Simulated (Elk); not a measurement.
## Band table of OsRu

```
Ru Os
1.0
     2.72701    0.00000    0.00000
    -1.36351    2.36166    0.00000
     0.00000    0.00000    4.30032
Ru Os
1 1
Cartesian
  0.0000 0.0000 0.0000
  0.0000 1.5744 2.1502
```

Atom numbers follow the list: Ru1, Os2.

The cell is the one relaxed in the Materials Project (mp-1220023), not relaxed further here; entries there can be hypothetical.

Spin–orbit coupling is left out, though it moves levels of the heavy atoms by tenths of an eV or more.

The calculation used DFT, PBE, all-electron APW+lo, Dirac cores, scalar-relativistic bands (Elk 11.2.3 with local patches).

Numerical set-up: a Γ-centred 12×12×7 k mesh, Fermi–Dirac smearing of 0.0272 eV, R·Kmax = 8 on the mean sphere radius, lmax = 10, no spin polarisation; no run of a second program bears this one out, and levels, gaps and moments can depend on Elk's basis and start.

Path points, in fractions of the reciprocal vectors: Γ (0.000, 0.000, 0.000), M (0.500, 0.000, 0.000), K (0.333, 0.333, 0.000), A (0.000, 0.000, 0.500), L (0.500, 0.000, 0.500), H (0.333, 0.333, 0.500). Levels in eV from the Fermi level; bands 16 to 28, counted from the lowest band of the run. The gap is zero.

```
# k(1/Å) point b16 b17 b18 b19 b20 b21 b22 b23 b24 b25 b26 b27 b28
0.000 Γ -9.78 -6.84 -2.87 -2.87 -2.62 -2.09 -2.09 -1.55 -1.55 0.60 1.41 1.41 9.71
0.089 - -9.73 -6.80 -2.99 -2.83 -2.51 -2.12 -2.06 -1.59 -1.58 0.19 1.43 1.89 9.70
0.177 - -9.60 -6.70 -3.21 -2.72 -2.34 -2.18 -1.96 -1.74 -1.66 -0.39 1.49 2.65 9.69
0.266 - -9.38 -6.54 -3.44 -2.54 -2.31 -2.11 -2.03 -1.80 -1.79 -0.86 1.57 3.48 9.65
0.355 - -9.09 -6.34 -3.68 -2.47 -2.42 -2.29 -1.95 -1.88 -1.57 -1.16 1.66 4.33 9.60
0.443 - -8.73 -6.13 -3.89 -2.97 -2.55 -2.12 -1.98 -1.62 -1.38 -1.28 1.77 5.20 9.53
0.532 - -8.33 -5.95 -4.04 -3.49 -2.65 -2.31 -1.61 -1.55 -1.31 -0.94 1.86 6.08 9.44
0.621 - -7.91 -5.86 -4.08 -3.99 -2.69 -2.49 -1.70 -1.21 -0.95 -0.55 1.95 6.94 9.35
0.709 - -7.51 -5.86 -4.44 -3.99 -2.67 -2.66 -1.84 -0.78 -0.52 -0.12 2.03 7.80 9.25
0.798 - -7.17 -5.92 -4.85 -3.82 -2.83 -2.54 -1.96 -0.33 -0.02 0.36 2.10 8.62 9.18
0.887 - -6.95 -5.99 -5.19 -3.57 -2.98 -2.36 -2.07 0.09 0.56 0.85 2.15 9.12 9.40
0.976 - -6.86 -6.02 -5.48 -3.28 -3.10 -2.17 -2.15 0.49 1.23 1.34 2.19 9.00 10.09
1.064 - -6.86 -6.02 -5.71 -3.20 -2.97 -2.24 -1.96 0.84 1.79 1.97 2.22 8.36 9.69
1.153 - -6.90 -6.02 -5.87 -3.27 -2.68 -2.29 -1.81 1.11 2.18 2.25 2.78 7.36 9.78
1.242 - -6.93 -6.02 -5.97 -3.31 -2.48 -2.33 -1.73 1.27 2.26 2.43 3.56 6.41 9.97
1.330 M -6.94 -6.02 -6.00 -3.33 -2.41 -2.34 -1.71 1.33 2.27 2.52 3.98 5.93 10.06
1.416 - -6.89 -6.00 -5.98 -3.34 -2.46 -2.35 -1.70 1.34 2.24 2.43 4.06 5.96 10.09
1.501 - -6.76 -6.00 -5.89 -3.35 -2.61 -2.39 -1.69 1.37 2.19 2.21 4.25 6.03 10.19
1.586 - -6.55 -6.01 -5.74 -3.38 -2.84 -2.45 -1.66 1.38 1.96 2.08 4.50 6.09 10.26
1.672 - -6.27 -6.01 -5.56 -3.41 -3.11 -2.53 -1.61 1.32 1.78 1.98 4.78 6.13 9.93
1.757 - -6.02 -5.94 -5.36 -3.42 -3.41 -2.64 -1.55 1.18 1.67 1.88 5.06 6.12 9.33
1.842 - -6.04 -5.59 -5.16 -3.70 -3.41 -2.76 -1.46 1.05 1.59 1.80 5.29 6.15 8.69
1.928 - -6.06 -5.27 -4.99 -3.97 -3.36 -2.89 -1.36 0.97 1.50 1.74 5.40 6.30 8.08
2.013 - -6.08 -5.04 -4.87 -4.18 -3.29 -3.02 -1.27 0.99 1.39 1.70 5.40 6.61 7.52
2.098 K -6.09 -4.96 -4.82 -4.25 -3.22 -3.11 -1.23 1.03 1.31 1.69 5.38 6.95 7.09
2.184 - -6.08 -5.03 -4.83 -4.22 -3.29 -3.02 -1.27 0.94 1.42 1.70 5.37 6.66 7.51
2.269 - -6.04 -5.17 -4.86 -4.24 -3.38 -2.86 -1.38 0.74 1.58 1.72 5.21 6.65 8.06
2.354 - -5.97 -5.30 -4.89 -4.34 -3.45 -2.69 -1.54 0.51 1.68 1.76 4.78 7.09 8.69
2.440 - -5.86 -5.43 -4.94 -4.52 -3.49 -2.51 -1.74 0.26 1.65 1.79 4.20 7.83 9.39
2.525 - -5.70 -5.58 -4.99 -4.73 -3.49 -2.33 -1.96 0.00 1.49 1.83 3.55 8.74 9.98
2.610 - -5.80 -5.50 -5.05 -4.87 -3.45 -2.17 -2.15 -0.25 1.20 1.86 2.85 9.49 10.19
2.696 - -6.14 -5.24 -5.12 -4.91 -3.37 -2.37 -1.98 -0.51 0.80 1.89 2.14 9.45 10.27
2.781 - -6.57 -5.21 -4.94 -4.87 -3.26 -2.53 -1.83 -0.75 0.33 1.44 1.90 9.34 9.40
2.866 - -7.03 -5.32 -4.76 -4.59 -3.11 -2.63 -1.69 -0.99 -0.17 0.78 1.89 8.53 9.31
2.952 - -7.50 -5.49 -4.59 -4.20 -2.94 -2.68 -1.56 -1.21 -0.69 0.16 1.87 7.65 9.34
3.037 - -7.97 -5.69 -4.39 -3.76 -2.73 -2.66 -1.45 -1.43 -1.17 -0.38 1.82 6.78 9.40
3.122 - -8.40 -5.91 -4.16 -3.28 -2.59 -2.51 -1.63 -1.61 -1.34 -0.85 1.77 5.91 9.48
3.208 - -8.79 -6.15 -3.92 -2.79 -2.49 -2.28 -2.00 -1.82 -1.25 -1.22 1.70 5.06 9.55
3.293 - -9.13 -6.37 -3.66 -2.38 -2.31 -2.31 -2.06 -1.99 -1.57 -1.06 1.63 4.21 9.61
3.378 - -9.41 -6.56 -3.42 -2.56 -2.27 -2.17 -1.92 -1.86 -1.81 -0.79 1.55 3.38 9.66
3.464 - -9.61 -6.71 -3.19 -2.73 -2.35 -2.18 -1.97 -1.70 -1.68 -0.35 1.48 2.59 9.69
3.549 - -9.74 -6.80 -2.99 -2.84 -2.52 -2.12 -2.06 -1.59 -1.58 0.21 1.43 1.86 9.70
3.634 Γ -9.78 -6.84 -2.87 -2.87 -2.62 -2.09 -2.09 -1.55 -1.55 0.60 1.41 1.41 9.71
3.715 - -9.75 -6.82 -2.90 -2.90 -2.64 -2.12 -2.12 -1.49 -1.49 0.47 1.42 1.42 9.88
3.797 - -9.65 -6.78 -2.96 -2.96 -2.70 -2.19 -2.19 -1.34 -1.34 0.12 1.43 1.43 10.35
3.878 - -9.49 -6.72 -3.04 -3.04 -2.79 -2.29 -2.29 -1.11 -1.11 -0.38 1.44 1.44 11.07
3.959 - -9.29 -6.64 -3.11 -3.11 -2.90 -2.41 -2.41 -0.97 -0.84 -0.84 1.43 1.43 11.94
4.040 - -9.04 -6.56 -3.16 -3.16 -3.03 -2.55 -2.55 -1.57 -0.54 -0.54 1.39 1.39 12.87
4.121 - -8.79 -6.47 -3.18 -3.18 -3.15 -2.69 -2.69 -2.14 -0.25 -0.25 1.30 1.30 13.36
4.203 - -8.56 -6.40 -3.24 -3.18 -3.18 -2.81 -2.81 -2.62 0.04 0.04 1.17 1.17 13.44
4.284 - -8.39 -6.35 -3.27 -3.16 -3.16 -2.97 -2.90 -2.90 0.28 0.28 1.03 1.03 13.52
4.365 A -8.33 -6.33 -3.24 -3.15 -3.15 -3.13 -2.94 -2.94 0.40 0.40 0.95 0.95 13.57
4.454 - -8.28 -6.29 -3.40 -3.27 -3.12 -3.04 -2.92 -2.86 0.40 0.42 0.94 0.98 13.66
4.542 - -8.15 -6.19 -3.64 -3.50 -3.03 -2.95 -2.84 -2.78 0.39 0.48 0.91 1.05 13.90
4.631 - -7.94 -6.03 -3.88 -3.74 -2.92 -2.88 -2.75 -2.71 0.38 0.59 0.87 1.16 14.28
4.720 - -7.67 -5.83 -4.12 -3.98 -2.96 -2.76 -2.68 -2.53 0.38 0.74 0.82 1.31 14.72
4.808 - -7.36 -5.66 -4.32 -4.15 -3.02 -2.80 -2.44 -2.32 0.40 0.78 0.92 1.48 15.04
4.897 - -7.06 -5.59 -4.48 -4.23 -3.07 -2.80 -2.19 -2.09 0.45 0.73 1.12 1.66 15.18
4.986 - -6.84 -5.64 -4.57 -4.22 -3.04 -2.69 -1.95 -1.84 0.55 0.70 1.33 1.84 15.00
5.074 - -6.72 -5.78 -4.62 -4.24 -2.86 -2.42 -1.73 -1.61 0.71 0.72 1.55 2.02 14.44
5.163 - -6.72 -5.96 -4.68 -4.31 -2.48 -2.01 -1.57 -1.40 0.76 0.97 1.76 2.20 13.68
5.252 - -6.77 -6.13 -4.77 -4.41 -1.95 -1.52 -1.47 -1.24 0.87 1.28 1.98 2.38 12.77
5.340 - -6.85 -6.28 -4.86 -4.52 -1.40 -1.34 -1.13 -1.01 1.01 1.63 2.22 2.58 11.78
5.429 - -6.94 -6.40 -4.94 -4.62 -1.37 -1.06 -0.75 -0.55 1.18 1.97 2.49 2.79 10.79
5.518 - -7.00 -6.50 -5.01 -4.70 -1.35 -1.03 -0.27 -0.20 1.31 2.25 2.79 2.99 9.90
5.606 - -7.05 -6.55 -5.06 -4.75 -1.35 -1.02 0.03 0.04 1.41 2.44 3.06 3.16 9.26
5.695 L -7.06 -6.57 -5.07 -4.76 -1.35 -1.01 0.11 0.14 1.45 2.51 3.18 3.23 9.01
5.780 - -7.02 -6.54 -5.05 -4.74 -1.44 -1.14 0.09 0.11 1.43 2.32 3.37 3.48 9.01
5.866 - -6.90 -6.46 -4.99 -4.67 -1.70 -1.45 -0.02 0.00 1.42 2.09 3.77 4.05 9.01
5.951 - -6.71 -6.33 -4.90 -4.56 -2.04 -1.85 -0.21 -0.21 1.42 1.96 4.33 4.71 9.00
6.036 - -6.46 -6.16 -4.77 -4.42 -2.42 -2.26 -0.49 -0.46 1.42 1.89 4.97 5.42 8.98
6.122 - -6.17 -5.96 -4.62 -4.30 -2.78 -2.62 -0.79 -0.72 1.40 1.83 5.67 6.17 8.97
6.207 - -5.88 -5.74 -4.51 -4.24 -3.08 -2.87 -1.05 -0.96 1.35 1.75 6.38 6.92 8.95
6.292 - -5.61 -5.52 -4.48 -4.32 -3.24 -2.96 -1.25 -1.14 1.30 1.66 7.06 7.65 8.95
6.378 - -5.40 -5.34 -4.55 -4.46 -3.29 -2.95 -1.35 -1.23 1.24 1.58 7.62 8.29 8.93
6.463 H -5.31 -5.25 -4.59 -4.54 -3.28 -2.93 -1.37 -1.26 1.22 1.55 7.86 8.74 8.76
6.548 - -5.39 -5.33 -4.55 -4.47 -3.29 -2.95 -1.38 -1.25 1.25 1.59 7.60 8.18 9.06
6.634 - -5.54 -5.48 -4.45 -4.31 -3.30 -2.97 -1.43 -1.28 1.34 1.71 6.95 7.35 9.39
6.719 - -5.70 -5.61 -4.37 -4.14 -3.29 -2.98 -1.53 -1.34 1.48 1.88 6.14 6.41 9.84
6.804 - -5.83 -5.72 -4.32 -4.00 -3.30 -2.98 -1.65 -1.43 1.62 2.03 5.29 5.45 10.43
6.890 - -5.94 -5.78 -4.29 -3.89 -3.35 -2.99 -1.73 -1.51 1.71 2.12 4.46 4.48 11.18
6.975 - -6.02 -5.80 -4.30 -3.81 -3.46 -3.06 -1.74 -1.54 1.72 2.11 3.56 3.69 12.04
7.060 - -6.09 -5.78 -4.34 -3.73 -3.56 -3.19 -1.70 -1.52 1.61 2.04 2.71 3.06 12.94
7.146 - -6.16 -5.71 -4.45 -3.71 -3.60 -3.32 -1.67 -1.49 1.38 1.83 2.03 2.60 13.78
7.231 - -6.28 -5.63 -4.57 -3.82 -3.55 -3.32 -1.68 -1.51 1.10 1.30 1.76 2.29 14.49
7.316 - -6.48 -5.53 -4.63 -4.02 -3.45 -3.23 -1.77 -1.63 0.86 0.87 1.55 2.06 14.99
7.402 - -6.75 -5.48 -4.60 -4.18 -3.32 -3.10 -1.95 -1.83 0.58 0.76 1.33 1.85 15.28
7.487 - -7.07 -5.52 -4.48 -4.23 -3.19 -2.98 -2.19 -2.07 0.44 0.74 1.11 1.65 15.20
7.572 - -7.40 -5.66 -4.30 -4.13 -3.06 -2.87 -2.45 -2.32 0.39 0.78 0.90 1.46 15.01
7.658 - -7.71 -5.86 -4.09 -3.95 -2.97 -2.80 -2.69 -2.53 0.38 0.73 0.83 1.30 14.65
7.743 - -7.97 -6.05 -3.85 -3.72 -2.94 -2.88 -2.77 -2.70 0.38 0.59 0.88 1.15 14.23
7.828 - -8.16 -6.20 -3.62 -3.48 -3.04 -2.95 -2.85 -2.78 0.39 0.48 0.92 1.04 13.88
7.914 - -8.29 -6.30 -3.40 -3.26 -3.12 -3.04 -2.92 -2.86 0.40 0.42 0.94 0.97 13.65
7.999 A -8.33 -6.33 -3.24 -3.15 -3.15 -3.13 -2.94 -2.94 0.40 0.40 0.95 0.95 13.57
```

The Elk run behind this (2 atoms in its input) took 3.4 min of wall time on one thread of Arm Neoverse N1. The command was `OMP_NUM_THREADS=1 elk`. The host was shared, so the time is rough.
